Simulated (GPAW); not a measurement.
# NbAl3: single point with PBE

Crystal: NbAl3.

```
CELL_PARAMETERS angstrom
-1.91698 1.91698 4.29245
1.91698 -1.91698 4.29245
1.91698 1.91698 -4.29245
ATOMIC_POSITIONS crystal
Nb 0.00000 0.00000 0.00000
Al 0.25000 0.75000 0.50000
Al 0.75000 0.25000 0.50000
Al 0.50000 0.50000 0.00000
```

The cell comes from a database or a generator and needn't be the stable form of this composition.

```json
{
  "Program": "GPAW 26.7.0",
  "Task": "single point",
  "Functional": "PBE",
  "Potentials or basis": "GPAW PAW data sets (gpaw-data 1.2.1)",
  "Cutoff": "600 eV",
  "Basis": "pw",
  "k mesh": "10 × 10 × 10",
  "Occupations": "gaussian, width 0.1 eV",
  "Spin": "no spin polarisation"
}
```

The pressure is 2.0 GPa and the band gap on the k mesh is none (metal or under the smearing width).

Stress tensor (GPa, compression positive):
```
1.98 0.00 0.00
0.00 1.98 0.00
0.00 0.00 2.11
```

Levels at points of the mesh, in eV from the Fermi level:
| k point | band 7 | band 8 | band 9 | band 10 | band 11 | band 12 | band 13 | band 14 | band 15 | band 16 |
| --- | --- | --- | --- | --- | --- | --- | --- | --- | --- | --- |
| (0.00, 0.00, 0.00) | -2.83 | -2.67 | -2.08 | -2.08 | 0.06 | 1.62 | 1.62 | 1.89 | 2.25 | 4.47 |
| (0.50, 0.00, 0.50) | -4.36 | -3.05 | -2.12 | -1.24 | -0.33 | 1.56 | 1.83 | 2.80 | 2.88 | 4.01 |
| (0.50, 0.50, 0.00) | -5.15 | -4.00 | -2.83 | -2.68 | -2.04 | 1.61 | 1.75 | 2.66 | 2.92 | 3.10 |
| (0.50, 0.50, 0.50) | -3.20 | -1.11 | -1.11 | -0.99 | -0.09 | -0.09 | 0.22 | 3.07 | 5.35 | 5.38 |

It took 2.5 min on 1 thread of Arm Neoverse V1 (shared host), peak memory 0.29 GiB.
